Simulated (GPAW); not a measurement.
A calculation with GPAW 26.7.0 of TaC (ASE script, Cartesian positions):

File run.py:

```python
from ase.dft.bandgap import bandgap
from ase.io import read, write
from ase.units import GPa
from gpaw import GPAW, PW

atoms = read('TaC.xyz')

calc = GPAW(mode=PW(650),
            xc='PBE',
            kpts={'size': (8, 8, 8), 'gamma': True},
            occupations={'name': 'fermi-dirac', 'width': 0.05},
            nbands=19,
            maxiter=120,
            txt='gpaw.txt')
atoms.calc = calc
energy = atoms.get_potential_energy()
forces = atoms.get_forces()
stress = atoms.get_stress()
calc.write('gs.gpw')
write('result.traj', atoms)
print(f'Energy: {energy:.6f} eV')
print('Forces (eV/A):')
print(forces.round(4))
print('Stress (GPa):', (stress / GPa).round(3))
print('Fermi level:', round(calc.get_fermi_level(), 4), 'eV')
print(f'Gap: {bandgap(calc)[0]:.4f} eV, direct: {bandgap(calc, direct=True)[0]:.4f} eV')
```

Contents of TaC.xyz:

```xyz
2
Lattice="0.0000000000 2.2230000000 2.2230000000 2.2230000000 0.0000000000 2.2230000000 2.2230000000 2.2230000000 0.0000000000" Properties=species:S:1:pos:R:3 pbc="T T T"
Ta     0.0000000000      0.0000000000      0.0000000000
C      2.2230000000      2.2230000000      2.2230000000
```

Potentials or basis: GPAW PAW data sets (gpaw-data 1.2.1), pw.

Command:

```bash
$ OMP_NUM_THREADS=1 python run.py
```

**Question.** Write the same calculation in another form: ASE script, structure from a POSCAR.

**Answer.** As run:

File run.py:

```python
from ase.dft.bandgap import bandgap
from ase.io import read, write
from ase.units import GPa
from gpaw import GPAW, PW

atoms = read('POSCAR')

calc = GPAW(mode=PW(650),
            xc='PBE',
            kpts={'size': (8, 8, 8), 'gamma': True},
            occupations={'name': 'fermi-dirac', 'width': 0.05},
            nbands=19,
            maxiter=120,
            txt='gpaw.txt')
atoms.calc = calc
energy = atoms.get_potential_energy()
forces = atoms.get_forces()
stress = atoms.get_stress()
calc.write('gs.gpw')
write('result.traj', atoms)
print(f'Energy: {energy:.6f} eV')
print('Forces (eV/A):')
print(forces.round(4))
print('Stress (GPa):', (stress / GPa).round(3))
print('Fermi level:', round(calc.get_fermi_level(), 4), 'eV')
print(f'Gap: {bandgap(calc)[0]:.4f} eV, direct: {bandgap(calc, direct=True)[0]:.4f} eV')
```

POSCAR

```
TaC
1.0
    0.0000000000      2.2230000000      2.2230000000
    2.2230000000      0.0000000000      2.2230000000
    2.2230000000      2.2230000000      0.0000000000
Ta C
1 1
Direct
    0.0000000000      0.0000000000      0.0000000000
    0.5000000000      0.5000000000      0.5000000000
```

Potentials or basis: GPAW PAW data sets (gpaw-data 1.2.1), pw.

Run with:

```sh
$ OMP_NUM_THREADS=1 python run.py
```

Both were run:

|  | ASE script, Cartesian positions | ASE script, structure from a POSCAR |
| --- | --- | --- |
| Pressure | 7.5 GPa | 7.5 GPa |
| Band gap on the k mesh | none (metal or under the smearing width) | none (metal or under the smearing width) |

Keys that steer only the numerical path or the files written may differ.

Caveat: the cutoff is short for stress and forces, so pressures can be off by a GPa or more.

Of two timed runs behind this (PBE single point; inputs of 2 atoms), the shorter took 9.6 s of wall time and the longer 11 s, on one thread of Arm Neoverse V1 or Intel Xeon Platinum 8259CL (Skylake/Cascade Lake). The hosts were shared with other jobs.
